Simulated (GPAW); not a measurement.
Runs of GPAW 26.7.0 on Si2W. The structure is tetragonal, space group I4/mmm (No. 139). Conventional cell: a = 3.214 Å, b = 3.214 Å, c = 7.830 Å, α = 90.00°, β = 90.00°, γ = 90.00°. W (site symmetry 4/mmm) has 10 Si at 2.62 Å as nearest neighbours. Around Si (site symmetry 4mm) lie 5 Si at 2.59 to 2.63 Å and 5 W at 2.62 Å. 

```tsv
task	level	potentials or basis	spin	cell	k mesh	smearing	band path	band points	data set	optimizer	fmax	mesh quality	gap on the mesh (eV)	pressure (GPa)	largest force (eV/Å)
single point	PBE	GPAW PAW data sets (gpaw-data 1.2.1), pw	off	as given	12 × 12 × 12	gaussian 0.012 eV	-	-	-	-	-	not flagged	none	(a)	0.09
band structure	PBE	JTH PAW 2.0, PBE, pw	off	as given	7 × 7 × 7	fermi-dirac 0.05 eV	GXYSGZS1NPY1Z,XP	60	Si jth, W jth	-	-	coarse	-	3.7	0.04
relaxation of cell and atoms	r2SCAN+D4	GPAW PAW data sets (gpaw-data 1.2.1), pw	off	relaxed	7 × 7 × 7	fermi-dirac 0.05 eV	-	-	-	LBFGS	0.05 eV/Å	coarse	none	0.0	0.02
band structure	r2SCAN	GPAW PAW data sets (gpaw-data 1.2.1), pw	SOC, no magnetisation	as given	7 × 7 × 7	fermi-dirac 0.05 eV	GXYSGZS1NPY1Z,XP	100	-	-	-	coarse	-	0.0	0.04
```

Alike in all rows: cutoff (eV) 600.

Q: Estimate the missing entries.

A: (a) 4.0.

Caveats: some runs use coarse meshes; the PAW data sets were made with another functional, which shifts forces and pressure a little (some runs); the program truncates these outside data sets (some runs); spin-orbit coupling is left out, which moves the levels of the heavy elements (some runs); the real-space grid changes only in steps as the cell moves (some runs); pairwise dispersion overbinds metals, which lowers pressure and volume (some runs); spin-orbit coupling was added after a scalar SCF, so levels and gaps hold it while energy, forces, pressure and moments don't (some runs); this program's spin-orbit splittings come out too wide for heavy elements (some runs).

A k mesh can miss the band edges, and rows without SOC leave out spin-orbit coupling on W.

A gap of «none» marks a metal or a gap under the smearing width.

Wall times with 3 atoms in the input: PBE single point, 2.6 min; PBE band structure, 3.8 min; r2SCAN band structure, 5.5 min; r2SCAN+D4 cell relaxation, 8.8 min. They ran on one thread of various Arm Neoverse and Intel Xeon processors. The times give a sense of scale, and aren't a controlled comparison. The hosts were shared, so the times are rough.
